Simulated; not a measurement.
Input of a run:

The input input.yaml:

```yaml
crystal:
  lattice:
    - [0.0, 2.625, 2.625]
    - [2.625, 0.0, 2.625]
    - [2.625, 2.625, 0.0]
  atoms:
    - { symbol: Zr, position: [0.0, 0.0, 0.0] }
    - { symbol: S, position: [0.5, 0.5, 0.5] }
kpoints:
  mp_grid: { grid: [9, 9, 9] }
scf:
  occupations: { method: fermi_dirac, width: 0.05 }
hamiltonian:
  xc: pbe
  dispersion: d3bj
  pseudopotentials: { kind: all_electron, lapw: { basis_error: 0.001 } }
output:
  forces: true
  stress: true
relax:
  f_tol: 0.005
  max_steps: 60
  cell: {}
```

Potentials or basis: all-electron LAPW, scalar-relativistic.

Command:

```sh
$ dft run input.yaml --threads 1 --pin off --max-ram 3072MiB --backend cpu --events-out ev --progress --plain --runs-dir out
```

(1) Predict the space group after relaxing (to 0.05 Å).

(2) Predict the relaxed volume.

(3) What does it give for the relaxed cell?

Answers

(1) Fm-3m (No. 225).

(2) 17.25 Å³/atom.

(3) a = 3.654 Å, b = 3.654 Å, c = 3.654 Å, α = 60.00°, β = 60.00°, γ = 60.00°.

Run time: the PBE+D3(BJ) cell relaxation behind this (2 atoms in its input) took 19 s of wall time on one thread of Arm Neoverse V2, with a peak memory of 0.28 GiB. The host was shared with other jobs. The program was a development build.
